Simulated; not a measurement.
Crystal: Nb2N.

```
Nb N
1.0
     3.15742    0.00000    0.00000
    -1.57871    2.73441    0.00000
     0.00000    0.00000    4.85669
Nb N
2 1
Direct
  0.33333 0.66667 0.74758
  0.66667 0.33333 0.25242
  0.00000 0.00000 0.50000
```

The cell comes from a database or a generator and needn't be the stable form of this composition.

| Quantity | Value |
| --- | --- |
| Program | unnamed code |
| Task | single point |
| Functional | PBE |
| Potentials or basis | built-in PAW |
| Cutoff | 420 eV (not typed: the program's choice for these potentials) |
| k mesh | 10 × 10 × 6 |
| Occupations | fermi-dirac, width 0.05 eV |
| Spin | no spin polarisation |

On this cell: pressure -3.4 GPa; largest force 0.237 eV/Å; band gap on the k mesh none (metal or under the smearing width).

The same run follows on a disturbed copy (atoms moved at random, drawn with an rms of 0.05 Å):

```xyz
3
Lattice="3.1574 0.0000 0.0000 -1.5787 2.7344 0.0000 0.0000 0.0000 4.8567" Properties=species:S:1:pos:R:3 pbc="T T T"
Nb    0.0244    1.8262    3.6149
Nb    1.6085    0.9134    1.2585
N     0.0131    0.0269    2.4229
```

Problem. What changes?

Solution. The energy (extrapolated to zero smearing) moves by +2.9 meV/atom; pressure -1.8 GPa; largest force 0.494 eV/Å; band gap on the k mesh none (metal or under the smearing width).

Forces on the atoms (eV/Å):
```
Nb  -0.067  0.153  0.272
Nb  -0.118  0.163 -0.451
N    0.185 -0.316  0.179
```

Stress tensor (GPa, compression positive):
```
-1.66 -0.06  0.21
-0.06 -1.70 -0.05
 0.21 -0.05 -1.96
```

Timing: of two timed runs behind this (PBE single point; inputs of 3 atoms), the shorter took 2 s of wall time and the longer 8.7 s, on 2 threads of Intel Xeon at 2.7 GHz. Launch command: `dft run input.yaml --threads 2 --pin off --max-ram 5120MiB --backend cpu --events-out ev --progress --plain --runs-dir out`. The hosts were shared with other jobs. The program was a development build.
